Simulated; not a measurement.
## Zr2Al4C5, a database entry at a rescaled volume

```xyz
11
Lattice="3.3648 0.0000 0.0000 -1.6824 2.9140 0.0000 -1.6824 0.9713 13.8263" Properties=species:S:1:pos:R:3 pbc="T T T"
Zr    0.0000    1.9426   12.2971
Al   -1.6824    2.9140    7.2671
Al    0.0000    1.9426    0.7743
C     0.0000    0.0000    0.0000
C    -1.6824    2.9140   11.0334
Al   -1.6824    2.9140    2.8869
Zr    1.6824    0.9713    9.6121
C     0.0000    1.9426    8.1700
C     0.0000    1.9426    2.7362
Al    0.0000    1.9426    4.8475
C    -1.6824    2.9140    5.3217
```

Method: PBE, no spin polarisation; PAW, plane waves to 420 eV, 7×7×7 Γ-centred mesh, fermi-dirac occupations (width 0.1 eV), atoms fixed.

What does the stress say?

The pressure is -2.6 GPa (compression positive), so with the atoms held at these fractions the cell would first shrink.

Where is the largest force?

The largest is on Zr1: 0.77 eV/Å, components (0.00, 0.00, 0.77). It makes 123° with the line to a nearest neighbour, C5 at 2.32 Å.

What happens at the Fermi level?

It is a metal, with about 1.9 states/eV a cell as the mean within 0.25 eV of the Fermi level, mostly C p (70 %) and Zr d (20 %).

Is it stable against the elements?

-0.35 eV an atom against the elements' usual phases (free molecules for gases, crystals otherwise, with no correction for O₂ or N₂), so it is bound against them; other compounds may still compete. Relaxing would lower it.

Origin: a database entry at a rescaled volume. Caveats: the k mesh is coarse if the cell is a metal.

Timing: the run behind this (11 atoms in its input) needed 37 s of wall time on one thread (processor not recorded). The program was a development build.
